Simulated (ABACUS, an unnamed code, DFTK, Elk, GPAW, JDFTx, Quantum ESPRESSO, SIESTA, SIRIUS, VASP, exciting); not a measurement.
## One calculation of MgS, 12 ways

```
CELL_PARAMETERS angstrom
0.00000 2.60165 2.60165
2.60165 0.00000 2.60165
2.60165 2.60165 0.00000
ATOMIC_POSITIONS crystal
S 0.50000 0.50000 0.50000
Mg 0.00000 0.00000 0.00000
```

Alike in all runs: task equation of state; functional PBEsol; k mesh 9 × 9 × 9; occupations fermi-dirac, width 0.05 eV; no spin polarisation; no spin-orbit coupling.

```csv
program and potentials,plane-wave cutoff (eV),notes,equilibrium volume (Å³/atom),bulk modulus (GPa)
"SIRIUS, all-electron FP-LAPW, apw+lo standard",-,-,17.39,78.1
"Elk, all-electron APW+lo, large basis",-,-,17.39,78.1
"ABACUS, PseudoDojo NC SR 0.4.1 PBEsol standard, plane waves",1143,-,17.41,77.9
"Quantum ESPRESSO, GBRV 1.5 PBEsol",612,-,17.38,78.2
"DFTK, PseudoDojo SR PBEsol 0.4.1 standard (PBEsol)",1143,-,17.41,78.1
"exciting, all-electron LAPW+lo, shipped species files, valence relativity iora*",-,-,17.38,77.9
"SIESTA, files PseudoDojo sr-pbesol-0.4.1-standard, DZP (energy shift 0.003 Ry; two zetas on semicore shells)",-,atomic basis,17.88,76.2
"VASP, PBE PAW files Mg, S, 520 eV",520,potentials made for PBE,17.36,78.9
"JDFTx, PseudoDojo-SR-PBEsol-0.4.1-standard with smoothed tails",1143,-,17.41,78.1
"unnamed code, all-electron LAPW, scalar-relativistic",-,-,17.39,78.1
"GPAW, PAW data sets generated for this functional",800,-,17.41,78.5
"SIRIUS, PseudoDojo 0.4.1 PBEsol standard (scalar relativistic)",1152,-,17.41,78.1
```

The equilibrium volume spans 17.36 (VASP, PBE PAW files Mg, S, 520 eV) to 17.88 Å³/atom (SIESTA, files PseudoDojo sr-pbesol-0.4.1-standard, DZP (energy shift 0.003 Ry; two zetas on semicore shells)), with all-electron results at 17.38 to 17.39. The bulk modulus spans 76.2 (SIESTA, files PseudoDojo sr-pbesol-0.4.1-standard, DZP (energy shift 0.003 Ry; two zetas on semicore shells)) to 78.9 GPa (VASP, PBE PAW files Mg, S, 520 eV), with all-electron results at 77.9 to 78.1. Rows in atomic bases carry the error of their basis and grid, which can be large.

The functional is the same throughout but for its coding, so the spread measures potentials, basis and numerics; runs on potential files found faulty are left out.

Run times: PBEsol equation of state in the unnamed code, 31 s on one thread. The times give a sense of scale. The hosts were shared with other jobs. The unnamed code was a development build. Quantum ESPRESSO was version 7.5.
